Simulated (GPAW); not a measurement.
# Li (Im-3m) in GPAW: a series of runs

Aim: see how the results for Li move with the level of theory and the settings. Levels: PW91+D3(BJ), mBEEF, PBE. Tasks: equation of state, band structure.

All numbers are computed with GPAW 26.7.0; they aren't measurements. Logs are shortened: lines on timing, memory, paths and dates and some standing lists are left out, and cuts for length are marked. The log counts tension as positive stress, the text compression.

## 1. The structure

It takes space group Im-3m (No. 229, cubic). Conventional cell: a = 3.509 Å, b = 3.509 Å, c = 3.509 Å, α = 90.00°, β = 90.00°, γ = 90.00°. Li (site symmetry m-3m) has 8 Li at 3.04 Å as nearest neighbours.

## 2. Equation of state, PW91+D3(BJ)

The input, run.py:

```python
from ase.calculators.mixing import SumCalculator
from ase.eos import EquationOfState
from ase.io import Trajectory
from ase.spacegroup import crystal
from ase.units import GPa
from dftd3.ase import DFTD3
from gpaw import GPAW, PW, setup_paths

setup_paths.insert(0, '.')

# Li 2a
atoms = crystal(['Li'],
                basis=[[0.0, 0.0, 0.0]],
                spacegroup=229, setting=1,  # Im-3m
                cellpar=[3.5093, 3.5093, 3.5093, 90.0, 90.0, 90.0],
                primitive_cell=True)

traj = Trajectory('eos.traj', 'w')
volumes, energies = [], []
for x in [0.94, 0.96, 0.98, 1.0, 1.02, 1.04, 1.06]:
    a = atoms.copy()
    a.set_cell(atoms.cell * x**(1 / 3), scale_atoms=True)
    calc = GPAW(mode=PW(800),
                xc='GGA_X_PW91+GGA_C_PW91',
                kpts={'size': (11, 11, 11), 'gamma': True},
                occupations={'name': 'fermi-dirac', 'width': 0.05},
                nbands=6,
                convergence={'density': 1e-05, 'energy': 1e-05},
                maxiter=150,
                txt=f'eos-{x:.2f}.txt')
    a.calc = SumCalculator([calc, DFTD3(method='pw91', damping='d3bj')])
    energies.append(a.get_potential_energy())
    volumes.append(a.get_volume())
    p = -a.get_stress()[:3].mean() / GPa
    calc.write(f'eos-{x:.2f}.gpw')
    traj.write(a)
    print(f'{x:.2f} {volumes[-1]:10.4f} A^3 {energies[-1]:14.6f} eV {p:9.3f} GPa', flush=True)

v0, e0, B = EquationOfState(volumes, energies, eos='birchmurnaghan').fit()
print(f'V0 = {v0:.4f} A^3, E0 = {e0:.6f} eV, B0 = {B / GPa:.2f} GPa')
```

Potentials or basis: PAW data sets generated in the run's folder for this functional, pw.

Launch:

```bash
$ gpaw-setup -f GGA_X_PW91+GGA_C_PW91 Li
$ OMP_NUM_THREADS=1 python run.py
```

The program printed:

```text
__  _  _
 | _ |_)|_||  |
 |__||  | ||/\| - 26.7.0

Input parameters:
  mode=PW(ecut=800.0),
  convergence={'density': 1e-05, 'energy': 1e-05},
  kpts=MonkhorstPack(size=(11, 11, 11), gamma=True),
  maxiter=150,
  nbands=6,
  occupations=Occupations(name='fermi-dirac', width=0.05),
  xc=XC(name='GGA_X_PW91+GGA_C_PW91')

Diagonalizing LCAO Hamiltonian
Converting LCAO to pw mode

       Li

Atoms  # Å, Bohr magnetons
|   | symbol |        x |        y |        z |    initial magnetic moments |
|---|--------|----------|----------|----------|-----------------------------|
| 0 |     Li | 0.000000 | 0.000000 | 0.000000 | ( 0.0000,  0.0000,  0.0000) |

Unit cell  # Å
| periodic |         x |         y |         z |  lengths |     angles |
|----------|-----------|-----------|-----------|----------|------------|
|      yes | -1.718831 |  1.718831 |  1.718831 | 2.977102 | 109.471221 |
|      yes |  1.718831 | -1.718831 |  1.718831 | 2.977102 | 109.471221 |
|      yes |  1.718831 |  1.718831 | -1.718831 | 2.977102 | 109.471221 |

Number of symmetries: 48
Symmetry operations  # r_c * U_cc + t_c -> r_c
|    | kind |            matrix            |
|----|------|------------------------------|
|  0 |  σ   |  1, 1, 1,  0, 0,-1,  0,-1, 0 |
|  1 |  C4  |  1, 1, 1,  0, 0,-1, -1, 0, 0 |
|  2 |  C2  |  1, 1, 1,  0,-1, 0,  0, 0,-1 |
|  3 |  S6  |  1, 1, 1,  0,-1, 0, -1, 0, 0 |
|  4 |  S6  |  1, 1, 1, -1, 0, 0,  0, 0,-1 |
|  5 |  C4  |  1, 1, 1, -1, 0, 0,  0,-1, 0 |
|  6 |  E   |  1, 0, 0,  0, 1, 0,  0, 0, 1 |
|  7 |  σ   |  1, 0, 0,  0, 1, 0, -1,-1,-1 |
|  8 |  σ   |  1, 0, 0,  0, 0, 1,  0, 1, 0 |
|  9 |  C3  |  1, 0, 0,  0, 0, 1, -1,-1,-1 |
| 10 |  C3  |  1, 0, 0, -1,-1,-1,  0, 1, 0 |
| 11 |  σ   |  1, 0, 0, -1,-1,-1,  0, 0, 1 |
| 12 |  σ   |  0, 1, 0,  1, 0, 0,  0, 0, 1 |
| 13 |  C2  |  0, 1, 0,  1, 0, 0, -1,-1,-1 |
| 14 |  C3  |  0, 1, 0,  0, 0, 1,  1, 0, 0 |
| 15 |  S4  |  0, 1, 0,  0, 0, 1, -1,-1,-1 |
| 16 |  S4  |  0, 1, 0, -1,-1,-1,  1, 0, 0 |
| 17 |  C3  |  0, 1, 0, -1,-1,-1,  0, 0, 1 |
| 18 |  C3  |  0, 0, 1,  1, 0, 0,  0, 1, 0 |
| 19 |  S4  |  0, 0, 1,  1, 0, 0, -1,-1,-1 |
| 20 |  σ   |  0, 0, 1,  0, 1, 0,  1, 0, 0 |
| 21 |  C3  |  0, 0, 1,  0, 1, 0, -1,-1,-1 |
| 22 |  C2  |  0, 0, 1, -1,-1,-1,  1, 0, 0 |
| 23 |  S4  |  0, 0, 1, -1,-1,-1,  0, 1, 0 |
| 24 |  C4  |  0, 0,-1,  1, 1, 1,  0,-1, 0 |
| 25 |  σ   |  0, 0,-1,  1, 1, 1, -1, 0, 0 |
| 26 |  S6  |  0, 0,-1,  0,-1, 0,  1, 1, 1 |
| 27 |  C2  |  0, 0,-1,  0,-1, 0, -1, 0, 0 |
| 28 |  C4  |  0, 0,-1, -1, 0, 0,  1, 1, 1 |
| 29 |  S6  |  0, 0,-1, -1, 0, 0,  0,-1, 0 |
| 30 |  S6  |  0,-1, 0,  1, 1, 1,  0, 0,-1 |
| 31 |  C4  |  0,-1, 0,  1, 1, 1, -1, 0, 0 |
| 32 |  C4  |  0,-1, 0,  0, 0,-1,  1, 1, 1 |
| 33 |  S6  |  0,-1, 0,  0, 0,-1, -1, 0, 0 |
| 34 |  σ   |  0,-1, 0, -1, 0, 0,  1, 1, 1 |
| 35 |  C2  |  0,-1, 0, -1, 0, 0,  0, 0,-1 |
| 36 |  C2  | -1, 0, 0,  1, 1, 1,  0, 0,-1 |
| 37 |  S6  | -1, 0, 0,  1, 1, 1,  0,-1, 0 |
| 38 |  S6  | -1, 0, 0,  0, 0,-1,  1, 1, 1 |
| 39 |  C2  | -1, 0, 0,  0, 0,-1,  0,-1, 0 |
| 40 |  C2  | -1, 0, 0,  0,-1, 0,  1, 1, 1 |
| 41 |  i   | -1, 0, 0,  0,-1, 0,  0, 0,-1 |
| 42 |  S4  | -1,-1,-1,  1, 0, 0,  0, 1, 0 |
| 43 |  C3  | -1,-1,-1,  1, 0, 0,  0, 0, 1 |
| 44 |  C3  | -1,-1,-1,  0, 1, 0,  1, 0, 0 |
| 45 |  σ   | -1,-1,-1,  0, 1, 0,  0, 0, 1 |
| 46 |  S4  | -1,-1,-1,  0, 0, 1,  1, 0, 0 |
| 47 |  C2  | -1,-1,-1,  0, 0, 1,  0, 1, 0 |

BZ-sampling:
  Number of BZ points: 1331
  Number of IBZ points: 56

  Monkhorst-Pack size: [11, 11, 11]
  Monkhorst-Pack shift: [0, 0, 0]

K-points  # in reciprocal-cell coordinates
|     |                                coordinates |     weight |
|-----|--------------------------------------------|------------|
|   0 | (  0.00000000,   0.00000000,   0.00000000) | 0.00075131 |
|   1 | (  0.09090909,   0.00000000,   0.00000000) | 0.00901578 |
|   2 | (  0.09090909,   0.09090909,  -0.09090909) | 0.00450789 |
|   3 | (  0.18181818,   0.00000000,  -0.09090909) | 0.01803156 |
|   4 | (  0.18181818,   0.00000000,   0.00000000) | 0.00901578 |
|   5 | (  0.18181818,   0.09090909,  -0.09090909) | 0.01803156 |
|   6 | (  0.18181818,   0.18181818,  -0.18181818) | 0.00450789 |
|   7 | (  0.27272727,  -0.09090909,  -0.09090909) | 0.00601052 |
|   8 | (  0.27272727,   0.00000000,  -0.09090909) | 0.03606311 |
|   9 | (  0.27272727,   0.00000000,   0.00000000) | 0.00901578 |
| ... |                                            |            |
|  55 | (  0.45454545,   0.45454545,   0.45454545) | 0.00601052 |

Plane wave coefficients: 1055
Cutoff: 800.0 eV

Spin-components: 1 (collinear spins)
Bands:           6
Projectors:      5
Spin-degeneracy: 2
Datatype:        complex128

Parallelization:
  kpt:    1
  domain: 1
  band:   1

Density:
  Valence electrons: 1.0
  Components: 1
  Grid points: [20 20 20]
  Charge: 0.0  # |e|

Potential:
  Grid points: [20 20 20]

species:
  Li:
    name:    Lithium
    Z:       3.0
    valence: 1
    core:    2
    charge:  0.0  # [|e|]
    compensation charges:
      type: gauss
      rc: 0.33  # [Å]
      lmax: 2
    cutoffs:
      filter: 1.91  # [Å]
      core: 2.55  # [Å]
    projectors
    | kind |    occ | energy [eV] | rcut [Å] |
    |------|--------|-------------|----------|
    |   2s |  1.000 |      -2.888 |    1.058 |
    |   2p |  0.000 |      -1.110 |    1.058 |
    |    s |        |      24.323 |    1.058 |
    |    p |        |      26.101 |    1.058 |
    |    d |        |       0.000 |    1.058 |

    Using partial waves for Li as LCAO basis

Reference energy: -203.134026  # eV

eigensolver:
  PPCG
  Converge bands: occupied
  niter=2

density mixing:
  MSR1-Mixer
  Pratt-step length: 0.05
  Maximum mixing coefficient: 0.75
  Old densities: 10
  SVD Regularization: 0.005
  Good broyden scale: 1.0
  Trust region scale: 1.0
  Backstep threshold: 4.0
  History deletion threshold: 6.0
  Fourier metric: weight=20.0, sigma=0.015

occupation numbers:
  Fermi-Dirac:
    width: 0.0500  # eV

poisson solver:
  ecut: 6400.0  # eV

xc functional:
  name: GGA_X_PW91+GGA_C_PW91 with 2 nearest neighbor stencil

convergence criteria:
- Maximum integral of absolute [dens]ity change: 1e-05 electrons / valence electron
- Maximum [total energy] change in last 3 cyles: 1e-05 eV / valence electron
- Maximum integral of absolute [eigenst]ate change: 4e-08 eV^2 / valence electron
maximum number of iterations: 150

SCF iterations
|iter     | |      energy | eigst |  dens |
|---------|-|-------------|-------|-------|
|iter:   1| |   -1.903577 | -0.11 |       |
|iter:   2| |   -1.901284 | -2.70 | -1.26 |
|iter:   3| |   -1.890827 | -2.85 | -1.28 |
|iter:   4| |   -1.890599 | -3.06 | -1.77 |
|iter:   5| |   -1.890607 | -5.25 | -2.56 |
|iter:   6| |   -1.890607c| -7.70c| -3.24 |
|iter:   7| |   -1.890607c| -8.55c| -4.74 |
|iter:   8| |   -1.890607c| -9.19c| -5.25c|

Converged in 8 steps
Energy contributions relative to reference atoms: (reference = -203.134026)

Energy contributions:
  Kinetic:           1.890865
  Coulomb:          -1.629938
  Zero:              0.000234
  External:          0.000000
  Xc:               -2.149911
  Entropy:          -0.003711
  Spinorbit:         0.000000
  ----------------------------
  Free energy:      -1.892462
  Extrapolated:     -1.890607

dipole moment: (-0.986728, -0.986728, -0.986728)  # |e|*Ang

Fermi level: 0.364
Eigenvalues  # (at kpt = [0.000, 0.000, 0.000])
| band index |      eig [eV] | occ [0-2] |
|------------|---------------|-----------|
|          0 |        -3.228 |     2.000 |
|          1 |        14.939 |     0.000 |
|          2 |        14.939 |     0.000 |
|          3 |        14.939 |     0.000 |
|          4 |        19.703 |     0.000 |
|          5 |        19.705 |     0.000 |

No gap
No difference between direct/indirect transitions

Stress tensor  # eV/Ang^3
|         x |         y |         z |
|-----------|-----------|-----------|
| -0.000333 | -0.000000 | -0.000000 |
| -0.000000 | -0.000333 |  0.000000 |
| -0.000000 |  0.000000 | -0.000333 |

# Writing to eos-0.94.gpw (mode='')
```

It took 38 s on 1 thread of Arm Neoverse V1, shared host; peak memory 0.19 GiB.

What came out:

```
Equilibrium volume : 18.98 Å³/atom (rough: see the caveat)
Bulk modulus       : 14.9 GPa (rough)
```

Energy against volume, from the lowest point:
```
volume (Å³/atom)  energy (meV/atom)
          20.312               0.00
          20.744               2.78
          21.177               6.18
          21.609              10.16
          22.041              14.64
          22.473              19.60
          22.905              24.99
```

Caveat: the minimum lies near or beyond the end of the volumes run.

## 3. Band structure, mBEEF

The input, run.py:

```python
from ase.dft.bandgap import bandgap
from ase.io import read, write
from ase.units import GPa
from gpaw import GPAW, PW

atoms = read('POSCAR')

calc = GPAW(mode=PW(800),
            xc='mBEEF',
            kpts={'size': (11, 11, 11), 'gamma': True},
            occupations={'name': 'fermi-dirac', 'width': 0.05},
            nbands=6,
            convergence={'density': 1e-05, 'energy': 1e-05},
            maxiter=150,
            txt='gpaw.txt')
atoms.calc = calc
energy = atoms.get_potential_energy()
forces = atoms.get_forces()
stress = atoms.get_stress()
calc.write('gs.gpw')
write('result.traj', atoms)
print(f'Energy: {energy:.6f} eV')
print('Forces (eV/A):')
print(forces.round(4))
print('Stress (GPa):', (stress / GPa).round(3))
print('Fermi level:', round(calc.get_fermi_level(), 4), 'eV')
print(f'Gap: {bandgap(calc)[0]:.4f} eV, direct: {bandgap(calc, direct=True)[0]:.4f} eV')

path = atoms.cell.bandpath('GHNGPH,PN', npoints=80, eps=1e-4)
bs_calc = calc.fixed_density(kpts=path, symmetry='off', nbands=13,
                             convergence={'bands': 'CBM+6.0', 'eigenstates': 1e-6}, txt='bands.txt')
bs = bs_calc.band_structure()
bs.write('bs.json')
print(f'Gap on the path: {bandgap(bs_calc)[0]:.4f} eV')
```

The input, POSCAR:

```
Li
1.0
   -1.7546500000      1.7546500000      1.7546500000
    1.7546500000     -1.7546500000      1.7546500000
    1.7546500000      1.7546500000     -1.7546500000
Li
1
Direct
    0.0000000000      0.0000000000      0.0000000000
```

Potentials or basis: GPAW PAW data sets (gpaw-data 1.2.1), pw.

Launch:

```bash
$ OMP_NUM_THREADS=1 python run.py
```

gpaw.txt:

```text
__  _  _
 | _ |_)|_||  |
 |__||  | ||/\| - 26.7.0

Input parameters:
  mode=PW(ecut=800.0),
  convergence={'density': 1e-05, 'energy': 1e-05},
  kpts=MonkhorstPack(size=(11, 11, 11), gamma=True),
  maxiter=150,
  nbands=6,
  occupations=Occupations(name='fermi-dirac', width=0.05),
  xc=XC(name='mBEEF')

Diagonalizing LCAO Hamiltonian
Converting LCAO to pw mode

       Li

Atoms  # Å, Bohr magnetons
|   | symbol |        x |        y |        z |    initial magnetic moments |
|---|--------|----------|----------|----------|-----------------------------|
| 0 |     Li | 0.000000 | 0.000000 | 0.000000 | ( 0.0000,  0.0000,  0.0000) |

Unit cell  # Å
| periodic |         x |         y |         z |  lengths |     angles |
|----------|-----------|-----------|-----------|----------|------------|
|      yes | -1.754650 |  1.754650 |  1.754650 | 3.039143 | 109.471221 |
|      yes |  1.754650 | -1.754650 |  1.754650 | 3.039143 | 109.471221 |
|      yes |  1.754650 |  1.754650 | -1.754650 | 3.039143 | 109.471221 |

Number of symmetries: 48
Symmetry operations  # r_c * U_cc + t_c -> r_c
|    | kind |            matrix            |
[... 166 lines left out ...]
|iter:  10| |   -4.612760c| -7.86c| -4.52 |
|iter:  11| |   -4.612760c| -8.31c| -4.82 |
|iter:  12| |   -4.612760c| -8.48c| -5.37c|

Converged in 12 steps
Energy contributions relative to reference atoms: (reference = -202.787820)

Energy contributions:
  Kinetic:           1.461153
  Coulomb:          -1.314765
  Zero:             -0.007118
  External:          0.000000
  Xc:               -4.750262
  Entropy:          -0.003536
  Spinorbit:         0.000000
  ----------------------------
  Free energy:      -4.614528
  Extrapolated:     -4.612760

dipole moment: (-1.009089, -1.009089, -1.009089)  # |e|*Ang

Fermi level: 0.012
Eigenvalues  # (at kpt = [0.000, 0.000, 0.000])
| band index |      eig [eV] | occ [0-2] |
|------------|---------------|-----------|
|          0 |        -3.801 |     2.000 |
|          1 |        14.996 |     0.000 |
|          2 |        14.996 |     0.000 |
|          3 |        14.996 |     0.000 |
|          4 |        20.216 |     0.000 |
|          5 |        20.236 |     0.000 |

No gap
No difference between direct/indirect transitions

Forces  # eV/Ang
|       x |       y |        z |
|---------|---------|----------|
| 0.00000 | 0.00000 | -0.00000 |  # Li   0

Stress tensor  # eV/Ang^3
|         x |         y |         z |
|-----------|-----------|-----------|
|  0.007784 | -0.000000 | -0.000000 |
| -0.000000 |  0.007784 |  0.000000 |
| -0.000000 |  0.000000 |  0.007784 |

# Writing to gs.gpw (mode='')
```

Wall time 31 s (1 thread of Arm Neoverse V1, shared host); peak memory 0.17 GiB.

Results:

```
Free energy             : -4.6145 eV
Pressure                : -1.2 GPa
Band gap along the path : none (metal or under the smearing width)
```

Levels at the corners of the path, in eV from the Fermi level:
```
point  band 1  band 2  band 3
    Γ   -3.81   14.98   14.98
    H    5.91    5.91    5.91
    N    0.26    3.30   10.83
    Γ   -3.81   14.98   14.98
    P    3.51    3.51    3.51
    H    5.91    5.91    5.91
    P    3.51    3.51    3.51
    N    0.26    3.30   10.83
```

Caveat: the PAW data sets were made with another functional, which shifts forces and pressure a little.

[end of part 1 of 2]
